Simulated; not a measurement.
Crystal: CrBr2.

```
Br Cr
1.0
     3.74467   -1.83106    0.00000
     3.74467    1.83106    0.00000
    -0.72685    0.00000    6.46595
Br Cr
2 1
Cartesian
  2.0956 0.0000 4.9579
  4.6669 0.0000 1.5080
  0.0000 0.0000 0.0000
```

The cell is a database's computed one.

Base run:

| Quantity | Value |
| --- | --- |
| Program | unnamed code |
| Functional | PBEsol |
| Potentials or basis | all-electron LAPW, scalar-relativistic |
| Cutoff | 250 eV |
| Density cutoff | 999 eV |
| Basis error allowed | 0.002 eV/atom |
| k mesh | 8 × 8 × 4 |
| Occupations | fermi-dirac, width 0.05 eV |
| Spin | collinear spin, ferromagnetic start |
| Starting moments | [0.0, 0.0, 3.0] μB |

Its results: band gap on the k mesh 0.43 eV, indirect (least direct gap 0.64 eV); pressure -2.4 GPa; net moment 4.00 μB per cell; site moments Br -0.02; Cr +3.69 μB; largest force 0.396 eV/Å.

**Question.** The run is repeated on the same cell with these changes: functional from PBEsol to LDA. What comes out?

**Answer.** Band gap on the k mesh 0.28 eV, indirect (least direct gap 0.50 eV); pressure -4.2 GPa; net moment 4.00 μB per cell; site moments Br -0.01; Cr +3.67 μB; largest force 0.579 eV/Å.

LDA binds more tightly than PBEsol, so the same cell stands under less pressure.

Caveats: this functional lacks dispersion, which binds the layers, so the pressure and a relaxed spacing across them are unreliable (some runs).

A k mesh can miss the band edges.

Not every run made on this cell is shown here.

Wall-clock times with 3 atoms in the input: LDA band structure, 17 s; PBEsol band structure, 18 s. They ran on 4 threads of Intel Xeon 6975P-C (Granite Rapids). Launch command: `dft run input.yaml --threads 4 --pin off --max-ram 12288MiB --backend cpu --events-out ev --progress --plain --runs-dir out`. This isn't a like-for-like benchmark. The hosts were shared, so the times are rough. The program was a development build.
